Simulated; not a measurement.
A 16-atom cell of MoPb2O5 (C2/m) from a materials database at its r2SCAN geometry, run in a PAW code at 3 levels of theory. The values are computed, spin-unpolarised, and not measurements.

The r2SCAN input:
```yaml
crystal:
  lattice:
    - [7.1294613807, -2.9084259108, 0.0003809143]
    - [7.1294613807, 2.9084259108, 0.0003809143]
    - [-2.9381240118, 0.0, 6.7449671902]
  atoms:
    - { symbol: Mo, position: [0.8312279345, 0.8312279345, 0.3394199544] }
    - { symbol: Mo, position: [0.1687720655, 0.1687720655, 0.6605800456] }
    - { symbol: Pb, position: [0.5122312217, 0.5122312217, 0.2545217233] }
    - { symbol: Pb, position: [0.4877687783, 0.4877687783, 0.7454782767] }
    - { symbol: Pb, position: [0.1359754715, 0.1359754715, 0.1132750384] }
    - { symbol: Pb, position: [0.8640245285, 0.8640245285, 0.8867249616] }
    - { symbol: O, position: [0.7470335282, 0.2529664718, 0.0] }
    - { symbol: O, position: [0.2529664718, 0.7470335282, 0.0] }
    - { symbol: O, position: [0.7008503202, 0.7008503202, 0.3030700205] }
    - { symbol: O, position: [0.2991496798, 0.2991496798, 0.6969299795] }
    - { symbol: O, position: [0.9026500018, 0.3871760405, 0.7795903922] }
    - { symbol: O, position: [0.6128239595, 0.0973499982, 0.2204096078] }
    - { symbol: O, position: [0.910273667, 0.910273667, 0.5990393008] }
    - { symbol: O, position: [0.089726333, 0.089726333, 0.4009606992] }
    - { symbol: O, position: [0.3871760405, 0.9026500018, 0.7795903922] }
    - { symbol: O, position: [0.0973499982, 0.6128239595, 0.2204096078] }
kpoints:
  mp_grid: { grid: [6, 6, 4] }
  band_path:
    path:
      - [0.0, 0.0, 0.0]
      - [-0.2994968864, 0.2994968864, 0.0]
      - [-0.7005031136, -0.2994968864, 0.0]
      - [-0.5, -0.5, 0.0]
      - [-0.5, -0.5, 0.5]
      - [-0.7388090644, -0.2611909356, 0.5]
      - [-0.2611909356, 0.2611909356, 0.5]
      - [0.0, 0.0, 0.5]
      - [-0.5, 0.0, 0.5]
      - [0.229167, -0.239583, 0.0]
    npoints: 1
hamiltonian:
  xc: r2scan
scf:
  occupations: { method: fixed }
  n_extra_bands: 8
output:
  forces: true
  stress: true
  eigenvalues: true
  write_density: true
  write_potential: true
  elf: true
  volumetric_format: npy
```

Main results, then, where recorded, the levels near the gap in eV from the Fermi energy (columns number the bands from 0), one row a point of the path (Γ, C, C₂, Y₂, M₂, D, D₂, A, L₂, (0.229, -0.240, 0)):
```
Crystal: 16 atoms, lattice volume = 279.727 Å³
Symmetry: 4 space group operations
Space group: C2/m (ITA 12)
```
```
Basis set: ecut = 500 eV, 7129 PW (Γ)
k-points: 47 of 144
SCF converged after 9 iterations
Free energy (F): -63307.189307 eV
Fermi energy:    6.257670 eV
--- Forces (eV/Å), atoms counted from 1 ---
  atom   1  Mo    -0.00167      0.00000      0.00407
  atom   2  Mo      0.00167      0.00000    -0.00407
  atom   3  Pb      0.00085      0.00000      0.00094
  atom   4  Pb    -0.00085      0.00000    -0.00094
  atom   5  Pb      0.00048      0.00000      0.00134
  atom   6  Pb    -0.00048      0.00000    -0.00134
  atom   7  O       0.00000    -0.00008      0.00000
  atom   8  O       0.00000      0.00008      0.00000
  atom   9  O     -0.00049      0.00000    -0.00006
  atom  10  O       0.00049      0.00000      0.00006
  atom  11  O     -0.00058      0.00169      0.00099
  atom  12  O       0.00058      0.00169    -0.00099
  atom  13  O     -0.00018      0.00000    -0.00166
  atom  14  O       0.00018      0.00000      0.00166
  atom  15  O     -0.00058    -0.00169      0.00099
  atom  16  O       0.00058    -0.00169    -0.00099
--- Stress (GPa, compression-positive) ---
        0.013331       0.000000       0.000028
        0.000000       0.019866       0.000000
        0.000037       0.000000       0.011917
  P = ⅓ Tr σ = 0.0150 GPa (0.150 kbar)
```
```tsv
band_67	band_68	band_69	band_70	band_71	band_72	band_73	band_74
-1.162	-0.943	-0.653	-0.611	-0.232	3.176	3.762	3.835
-1.429	-1.255	-1.079	-0.338	-0.043	3.705	3.723	3.934
-1.429	-1.255	-1.079	-0.338	-0.043	3.705	3.723	3.934
-1.332	-1.207	-0.938	-0.433	-0.305	3.575	3.727	3.788
-1.215	-1.018	-0.956	-0.529	-0.220	3.113	3.449	3.678
-1.425	-0.812	-0.700	-0.374	-0.260	3.481	3.493	3.698
-1.425	-0.812	-0.700	-0.374	-0.260	3.481	3.493	3.698
-1.149	-0.950	-0.565	-0.506	-0.429	3.442	3.449	3.521
-1.468	-0.786	-0.683	-0.420	-0.223	3.497	3.504	3.698
-1.426	-1.305	-1.046	-0.360	0.004	3.656	3.743	3.920
```

The r2SCAN gap is indirect, 3.11 eV (k = (0.229, -0.240, 0) to M₂), below the direct gap of 3.33 eV at M₂.

Q: Another run on the same cell gave
```
Basis set: ecut = 420 eV, 5455 PW (Γ)
k-points: 14 of 32
hybrid outer 1: dexx = +8.306e-2 eV, tail = 2.56e-4 eV
hybrid outer 2: dexx = +3.580e-6 eV, tail = 8.04e-8 eV, Δε = 2.44e-3 eV, ΔF = 3.16e-2 eV/Å
hybrid outer 3: dexx = +3.354e-9 eV, tail = 2.94e-9 eV, Δε = 1.35e-4 eV, ΔF = 2.40e-4 eV/Å
hybrid SCF converged: 3 outer / 17 inner (+4 warm-up)
Free energy (F): -63228.557154 eV
Fermi energy:    5.883507 eV
--- Forces (eV/Å), atoms counted from 1 ---
  atom   1  Mo    -0.01687      0.00000    -0.10626
  atom   2  Mo      0.01687      0.00000      0.10626
  atom   3  Pb      0.04657      0.00000    -0.17704
  atom   4  Pb    -0.04657      0.00000      0.17704
  atom   5  Pb    -0.15569      0.00000    -0.06594
  atom   6  Pb      0.15569      0.00000      0.06594
  atom   7  O       0.00000      0.00541      0.00000
  atom   8  O       0.00000    -0.00541      0.00000
  atom   9  O       0.70040      0.00000      0.12209
  atom  10  O     -0.70040      0.00000    -0.12209
  atom  11  O       0.29249    -0.56608    -0.33412
  atom  12  O     -0.29249    -0.56608      0.33412
  atom  13  O     -0.18154      0.00000    -0.65094
  atom  14  O       0.18154      0.00000      0.65094
  atom  15  O       0.29249      0.56608    -0.33412
  atom  16  O     -0.29249      0.56608      0.33412
--- Stress (GPa, compression-positive) ---
       -1.125239       0.000000       0.059364
        0.000000      -1.032837       0.000000
        0.059364       0.000000      -1.045014
  P = ⅓ Tr σ = -1.0677 GPa (-10.677 kbar)
```
```tsv
band_67	band_68	band_69	band_70	band_71	band_72	band_73	band_74
-1.458	-1.194	-0.734	-0.682	-0.245	3.863	4.489	4.604
-1.747	-1.463	-1.196	-0.402	-0.049	4.464	4.475	4.691
-1.747	-1.463	-1.196	-0.402	-0.049	4.464	4.475	4.691
-1.507	-1.491	-1.190	-0.515	-0.344	4.328	4.431	4.571
-1.513	-1.208	-1.148	-0.602	-0.289	3.780	4.180	4.440
-1.745	-0.918	-0.807	-0.433	-0.314	4.208	4.219	4.445
-1.745	-0.918	-0.807	-0.433	-0.314	4.208	4.219	4.445
-1.443	-1.202	-0.608	-0.602	-0.490	4.134	4.189	4.261
-1.787	-0.897	-0.789	-0.481	-0.273	4.224	4.234	4.445
-1.747	-1.500	-1.155	-0.419	0.004	4.415	4.494	4.672
```
Which level of theory and mesh gave it?

A: It is HSE06, judged by the exchange loop and the size of the gap (a near hybrid could fit too), on 4×4×2; the blocks that differ from the first input, but for the band path:
```yaml
kpoints:
  mp_grid: { grid: [4, 4, 2] }
hamiltonian:
  xc: hse06
```
With HSE06 the valence top lies at k = (0.229, -0.240, 0) and the conduction bottom at M₂, 3.78 eV higher; the smallest vertical gap, at M₂, is 4.07 eV. With the atoms held, the mean pressure is -1.1 GPa (compression positive). The stress of a hybrid is loosely converged here.

PBE0. Against the first input these blocks differ (the band path and keys that only write files left aside):
```yaml
kpoints:
  mp_grid: { grid: [4, 4, 2] }
hamiltonian:
  xc: pbe0
```

```
Basis set: ecut = 420 eV, 5455 PW (Γ)
k-points: 14 of 32
Exchange kernel: α = 0.2500, full range, Wigner–Seitz truncation, v(0) = 14393.5192 eV·Å³, q-mesh 4×4×2
hybrid outer 1: dexx = +1.096e-1 eV, tail = 2.55e-4 eV
hybrid outer 2: dexx = +4.525e-6 eV, tail = 1.08e-7 eV, Δε = 2.69e-3 eV, ΔF = 3.47e-2 eV/Å
hybrid outer 3: dexx = +3.607e-9 eV, tail = 3.99e-9 eV, Δε = 1.26e-4 eV, ΔF = 3.23e-4 eV/Å
hybrid SCF converged: 3 outer / 18 inner (+4 warm-up)
Free energy (F): -63216.495296 eV
Fermi energy:    5.517773 eV
--- Forces (eV/Å), atoms counted from 1 ---
  atom   1  Mo    -0.01336      0.00000    -0.10850
  atom   2  Mo      0.01336      0.00000      0.10850
  atom   3  Pb      0.04613      0.00000    -0.17392
  atom   4  Pb    -0.04613      0.00000      0.17392
  atom   5  Pb    -0.15380      0.00000    -0.06690
  atom   6  Pb      0.15380      0.00000      0.06690
  atom   7  O       0.00000      0.00405      0.00000
  atom   8  O       0.00000    -0.00405      0.00000
  atom   9  O       0.69949      0.00000      0.12053
  atom  10  O     -0.69949      0.00000    -0.12053
  atom  11  O       0.29267    -0.56748    -0.33350
  atom  12  O     -0.29267    -0.56748      0.33350
  atom  13  O     -0.17711      0.00000    -0.64806
  atom  14  O       0.17711      0.00000      0.64806
  atom  15  O       0.29267      0.56748    -0.33350
  atom  16  O     -0.29267      0.56748      0.33350
--- Stress (GPa, compression-positive) ---
       -1.201578       0.000000       0.053660
        0.000000      -1.142467       0.000000
        0.053660       0.000000      -1.135124
  P = ⅓ Tr σ = -1.1597 GPa (-11.597 kbar)
```
```tsv
band_67	band_68	band_69	band_70	band_71	band_72	band_73	band_74
-1.488	-1.217	-0.745	-0.700	-0.250	4.586	5.215	5.341
-1.779	-1.488	-1.213	-0.416	-0.050	5.193	5.218	5.425
-1.779	-1.488	-1.213	-0.416	-0.050	5.193	5.218	5.425
-1.536	-1.515	-1.213	-0.532	-0.352	5.064	5.152	5.315
-1.543	-1.232	-1.175	-0.613	-0.302	4.495	4.913	5.179
-1.777	-0.933	-0.827	-0.437	-0.326	4.940	4.951	5.182
-1.777	-0.933	-0.827	-0.437	-0.326	4.940	4.951	5.182
-1.473	-1.226	-0.617	-0.616	-0.506	4.853	4.925	4.996
-1.821	-0.912	-0.808	-0.489	-0.281	4.957	4.966	5.181
-1.779	-1.525	-1.172	-0.432	0.004	5.154	5.228	5.404
```

PBE0 gives an indirect gap of 4.49 eV, from k = (0.229, -0.240, 0) to M₂; the least direct gap is 4.80 eV at M₂. With the atoms held, the mean pressure is -1.2 GPa (compression positive). (The program warns that its thresholds are loose for a hybrid's stress.)

Small level splittings and stresses of the hybrids carry the error of their coarser meshes.

Totals of different functionals can't be compared.

Spin-orbit coupling is left out; in compounds of Pb, Bi, Tl or Hg it can lower a gap by up to about 1 eV, split its edges or invert the bands.

The meshes of the hybrids are coarse, so their gaps aren't converged to the digits shown.

Wall times with 16 atoms in the input: PBE band structure, 21 s; r2SCAN relaxation, 39 s; PBE relaxation, 46 s; r2SCAN single point, 72 s; HSE06 single point, 3.6 min; PBE0 single point, 4.1 min. They ran on one NVIDIA H100 GPU, with 2 threads of AMD EPYC 7R13 (Zen 3). The times give a sense of scale, and aren't a controlled comparison. The hosts were shared, and the program was a development build.
